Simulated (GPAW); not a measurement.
# TaRu (Cmmm) in GPAW: phonons with PBE

Aim: the phonons of TaRu with PBE.

Program: GPAW 26.7.0. These are calculated values, not measurements. Logs are shortened: lines on timing, memory, paths and dates and some standing lists are left out, and cuts for length are marked. The log counts tension as positive stress, the text compression.

## 1. Starting point

The structure is orthorhombic, space group Cmmm (No. 65). The conventional cell has a = 3.308 Å, b = 4.683 Å, c = 4.162 Å, α = 90.00°, β = 90.00°, γ = 90.00°. Ta (site symmetry mmm) has 4 Ru at 2.66 Å and 4 Ta at 2.87 Å as nearest neighbours. Ru (site symmetry mmm) is surrounded by 4 Ta at 2.66 Å and 4 Ru at 2.87 Å.

The cell comes from a database or a generator and needn't be the stable form of this composition.

## 2. Phonons, PBE

Input file run.py:

```python
import json
import numpy as np
from ase import Atoms
from ase.constraints import FixSymmetry
from ase.io import read, write
from ase.optimize import BFGS
from phonopy import Phonopy
from phonopy.structure.atoms import PhonopyAtoms
from gpaw import GPAW, PW

atoms = read('POSCAR')

calc = GPAW(mode=PW(510),
            xc='PBE',
            kpts={'size': (7, 7, 5), 'gamma': True},
            occupations={'name': 'fermi-dirac', 'width': 0.05},
            nbands=28,
            convergence={'density': 1e-06, 'eigenstates': 1e-09},
            maxiter=150,
            txt='gpaw.txt')
atoms.calc = calc
atoms.set_constraint(FixSymmetry(atoms))
BFGS(atoms, trajectory='relax.traj', logfile='-').run(fmax=0.005, steps=40)
atoms.set_constraint()
energy = atoms.get_potential_energy()
forces = atoms.get_forces()
stress = atoms.get_stress()
calc.write('gs.gpw')
write('result.traj', atoms)
print('Cell:', atoms.cell.cellpar().round(4))
print(atoms.get_scaled_positions().round(5))

def force_constants(scale):
    unit = PhonopyAtoms(symbols=atoms.get_chemical_symbols(), cell=atoms.cell[:] * scale**(1 / 3),
                        scaled_positions=atoms.get_scaled_positions())
    ph = Phonopy(unit, supercell_matrix=np.diag([1, 1, 1]), primitive_matrix=np.eye(3), symprec=1e-4)
    ph.generate_displacements(distance=0.01)
    forces = []
    for i, sc in enumerate(ph.supercells_with_displacements):
        a = Atoms(sc.symbols, cell=sc.cell, scaled_positions=sc.scaled_positions, pbc=True)
        c = GPAW(mode=PW(510),
                 xc='PBE',
                 kpts={'size': (7, 7, 5), 'gamma': True},
                 occupations={'name': 'fermi-dirac', 'width': 0.05},
                 nbands=28,
                 convergence={'density': 1e-06, 'eigenstates': 1e-09},
                 maxiter=150,
                 txt=f'disp-{scale:.3f}-{i:02d}.txt')
        a.calc = c
        f = a.get_forces()
        forces.append(f - f.mean(axis=0))
        print(f'displacement {i}: drift', f.mean(axis=0).round(5), flush=True)
    ph.forces = forces
    ph.produce_force_constants()
    ph.symmetrize_force_constants()
    return ph

qpoints = [[0.0, 0.0, 0.0]]
results = {}
for scale in [1.0]:
    ph = force_constants(scale)
    ph.run_qpoints(qpoints)
    nu = ph.qpoints.frequencies * 33.35641  # THz to cm^-1
    results[f'{scale:.3f}'] = nu.tolist()
    for qp, f in zip(qpoints, nu):
        print(scale, np.round(qp, 4), f.round(2))
json.dump(results, open('phonons.json', 'w'))
```

Input file POSCAR:

```
TaRu
1.0
    1.6541220000     -2.3416130000      0.0000000000
    1.6541220000      2.3416130000      0.0000000000
    0.0000000000      0.0000000000      4.1624230000
Ta Ru
1 1
Direct
    0.5000000000      0.5000000000      0.5000000000
    0.0000000000      0.0000000000      0.0000000000
```

Potentials or basis: GPAW PAW data sets (gpaw-data 1.2.1), pw.

The run is started by

```
OMP_NUM_THREADS=1 python run.py
```

gpaw.txt:

```text
__  _  _
 | _ |_)|_||  |
 |__||  | ||/\| - 26.7.0

Input parameters:
  mode=PW(ecut=510.0),
  convergence={'density': 1e-06, 'eigenstates': 1e-09},
  kpts=MonkhorstPack(size=(7, 7, 5), gamma=True),
  maxiter=150,
  nbands=28,
  occupations=Occupations(name='fermi-dirac', width=0.05),
  xc=XC(name='PBE')

Diagonalizing LCAO Hamiltonian
Converting LCAO to pw mode

           Ta

       Ru

Atoms  # Å, Bohr magnetons
|   | symbol |        x |        y |        z |    initial magnetic moments |
|---|--------|----------|----------|----------|-----------------------------|
| 0 |     Ta | 1.654122 | 0.000000 | 2.081212 | ( 0.0000,  0.0000,  0.0000) |
| 1 |     Ru | 0.000000 | 0.000000 | 0.000000 | ( 0.0000,  0.0000,  0.0000) |

Unit cell  # Å
| periodic |        x |         y |        z |  lengths |     angles |
|----------|----------|-----------|----------|----------|------------|
|      yes | 1.654122 | -2.341613 | 0.000000 | 2.866927 |  90.000000 |
|      yes | 1.654122 |  2.341613 | 0.000000 | 2.866927 |  90.000000 |
|      yes | 0.000000 |  0.000000 | 4.162423 | 4.162423 | 109.525018 |

Number of symmetries: 8
Symmetry operations  # r_c * U_cc + t_c -> r_c
|   | kind |            matrix            |
|---|------|------------------------------|
| 0 |  E   |  1, 0, 0,  0, 1, 0,  0, 0, 1 |
| 1 |  σ   |  1, 0, 0,  0, 1, 0,  0, 0,-1 |
| 2 |  σ   |  0, 1, 0,  1, 0, 0,  0, 0, 1 |
| 3 |  C2  |  0, 1, 0,  1, 0, 0,  0, 0,-1 |
| 4 |  σ   |  0,-1, 0, -1, 0, 0,  0, 0, 1 |
| 5 |  C2  |  0,-1, 0, -1, 0, 0,  0, 0,-1 |
| 6 |  C2  | -1, 0, 0,  0,-1, 0,  0, 0, 1 |
| 7 |  i   | -1, 0, 0,  0,-1, 0,  0, 0,-1 |

BZ-sampling:
  Number of BZ points: 245
  Number of IBZ points: 48

  Monkhorst-Pack size: [7, 7, 5]
  Monkhorst-Pack shift: [0, 0, 0]

K-points  # in reciprocal-cell coordinates
|     |                                coordinates |     weight |
|-----|--------------------------------------------|------------|
|   0 | (  0.00000000,   0.00000000,   0.00000000) | 0.00408163 |
|   1 | (  0.00000000,   0.00000000,   0.20000000) | 0.00816327 |
|   2 | (  0.00000000,   0.00000000,   0.40000000) | 0.00816327 |
|   3 | (  0.14285714,  -0.14285714,   0.00000000) | 0.00816327 |
|   4 | (  0.14285714,  -0.14285714,   0.20000000) | 0.01632653 |
|   5 | (  0.14285714,  -0.14285714,   0.40000000) | 0.01632653 |
|   6 | (  0.14285714,   0.00000000,   0.00000000) | 0.01632653 |
|   7 | (  0.14285714,   0.00000000,   0.20000000) | 0.03265306 |
|   8 | (  0.14285714,   0.00000000,   0.40000000) | 0.03265306 |
|   9 | (  0.14285714,   0.14285714,   0.00000000) | 0.00816327 |
| ... |                                            |            |
|  47 | (  0.42857143,   0.42857143,   0.40000000) | 0.01632653 |

Plane wave coefficients: 853
Cutoff: 510.0 eV

Spin-components: 1 (collinear spins)
Bands:           28
Projectors:      12
Spin-degeneracy: 2
Datatype:        complex128

Parallelization:
  kpt:    1
  domain: 1
  band:   1

Density:
  Valence electrons: 29.0
  Components: 1
  Grid points: [15 15 24]
  Charge: 0.0  # |e|

Potential:
  Grid points: [15 15 24]

species:
  Ta:
    name:    Tantalum
    Z:       73.0
    valence: 13
    core:    60
    charge:  0.0  # [|e|]
    compensation charges:
      type: gauss
      rc: 0.42  # [Å]
      lmax: 2
    cutoffs:
      filter: 2.36  # [Å]
      core: 3.45  # [Å]
    projectors
    | kind |    occ | energy [eV] | rcut [Å] |
    |------|--------|-------------|----------|
    |   5s |  2.000 |     -72.790 |    1.365 |
    |   6s |  2.000 |      -5.429 |    1.365 |
    |   5p |  6.000 |     -39.427 |    1.349 |
    |   6p |  0.000 |      -1.396 |    1.349 |
    |   5d |  3.000 |      -3.603 |    1.307 |
    |    d |        |      23.609 |    1.307 |

    Using partial waves for Ta as LCAO basis

  Ru:
    name:    Ruthenium
    Z:       44.0
    valence: 16
    core:    28
    charge:  0.0  # [|e|]
    compensation charges:
      type: gauss
      rc: 0.39  # [Å]
      lmax: 2
    cutoffs:
      filter: 2.16  # [Å]
      core: 1.30  # [Å]
    projectors
    | kind |    occ | energy [eV] | rcut [Å] |
    |------|--------|-------------|----------|
    |   4s |  2.000 |     -76.316 |    1.281 |
    |   5s |  1.000 |      -4.236 |    1.281 |
    |   4p |  6.000 |     -46.423 |    1.286 |
    |   5p |  0.000 |      -0.913 |    1.286 |
    |   4d |  7.000 |      -5.203 |    1.254 |
    |    d |        |      22.008 |    1.254 |

    Using partial waves for Ru as LCAO basis

Reference energy: -547417.566384  # eV

eigensolver:
  PPCG
  Converge bands: occupied
  niter=2

density mixing:
  MSR1-Mixer
  Pratt-step length: 0.05
  Maximum mixing coefficient: 0.75
  Old densities: 10
  SVD Regularization: 0.005
  Good broyden scale: 1.0
  Trust region scale: 1.0
  Backstep threshold: 4.0
  History deletion threshold: 6.0
  Fourier metric: weight=20.0, sigma=0.015

occupation numbers:
  Fermi-Dirac:
    width: 0.0500  # eV

poisson solver:
  ecut: 4080.0  # eV

xc functional:
  name: PBE with 2 nearest neighbor stencil

convergence criteria:
- Maximum integral of absolute [dens]ity change: 1e-06 electrons / valence electron
- Maximum integral of absolute [eigenst]ate change: 1e-09 eV^2 / valence electron
- Maximum [total energy] change in last 3 cyles: 0.0005 eV / valence electron
maximum number of iterations: 150

SCF iterations
|iter     | |      energy | eigst |  dens |
|---------|-|-------------|-------|-------|
|iter:   1| |  -20.973045 | +0.05 |       |
|iter:   2| |  -20.319505 | -2.63 | -1.04 |
|iter:   3| |  -19.722632 | -2.31 | -1.16 |
|iter:   4| |  -19.550039 | -2.37 | -1.43 |
|iter:   5| |  -19.542091 | -3.45 | -1.86 |
|iter:   6| |  -19.544243c| -3.95 | -2.23 |
|iter:   7| |  -19.544260c| -5.11 | -2.72 |
|iter:   8| |  -19.544271c| -6.39 | -3.64 |
|iter:   9| |  -19.544271c| -7.87 | -4.35 |
|iter:  10| |  -19.544271c| -8.57 | -4.66 |
|iter:  11| |  -19.544271c| -9.83c| -5.67 |
|iter:  12| |  -19.544271c|-10.37c| -6.11c|

Converged in 12 steps
Energy contributions relative to reference atoms: (reference = -547417.566384)

Energy contributions:
  Kinetic:           4.368251
  Coulomb:          -9.000976
  Zero:             -0.395600
  External:          0.000000
  Xc:              -14.503778
  Entropy:          -0.024336
  Spinorbit:         0.000000
  ----------------------------
  Free energy:     -19.556439
  Extrapolated:    -19.544271

dipole moment: (-11.536659, 0.000000, -14.515391)  # |e|*Ang

Fermi level: 12.502
Eigenvalues  # (at kpt = [0.000, 0.000, 0.000])
| band index |      eig [eV] | occ [0-2] |
|------------|---------------|-----------|
|          0 |       -60.149 |     2.000 |
|        ... |               |           |
|          7 |       -21.487 |     2.000 |
|          8 |         4.346 |     2.000 |
|          9 |         7.099 |     2.000 |
|         10 |         8.897 |     2.000 |
|         11 |         9.861 |     2.000 |
|         12 |        10.908 |     2.000 |
[... 8 lines left out ...]
|         21 |        25.115 |     0.000 |
|         22 |        27.662 |     0.000 |
|        ... |               |           |
|         27 |        36.676 |     0.000 |

No gap
No difference between direct/indirect transitions

Forces  # eV/Ang
|       x |       y |       z |
|---------|---------|---------|
| 0.00000 | 0.00000 | 0.00000 |  # Ta   0
| 0.00000 | 0.00000 | 0.00000 |  # Ru   1

Stress tensor  # eV/Ang^3
|         x |        y |        z |
|-----------|----------|----------|
| -0.007322 | 0.000000 | 0.000000 |
|  0.000000 | 0.009960 | 0.000000 |
|  0.000000 | 0.000000 | 0.008442 |

# Writing to gs.gpw (mode='')
```

Run time: 1.8 min. Hardware: 1 thread of Intel Xeon Platinum 8375C at 2.90GHz (Ice Lake), shared host; peak memory 0.34 GiB.

Results:

* Free energy: -19.5564 eV
* Pressure after relaxing: -0.6 GPa
* Band gap on the k mesh: none (metal or under the smearing width)
* Highest phonon frequency at Γ: 201 cm⁻¹

Final structure:
```
Ta Ru
1.0
     1.65412   -2.34161    0.00000
     1.65412    2.34161    0.00000
     0.00000    0.00000    4.16242
Ta Ru
1 1
Direct
  0.50000 0.50000 0.50000
  0.00000 0.00000 0.00000
```

Phonon frequencies in cm⁻¹ (negative: imaginary):
| q point | frequencies |
| --- | --- |
| (0.000, 0.000, 0.000) | 0 0 0 121 145 201 |

Caveat: the cutoff is short for stress and forces, so pressures can be off by a GPa or more. Spin-orbit coupling is left out, which matters for the levels of Ta.
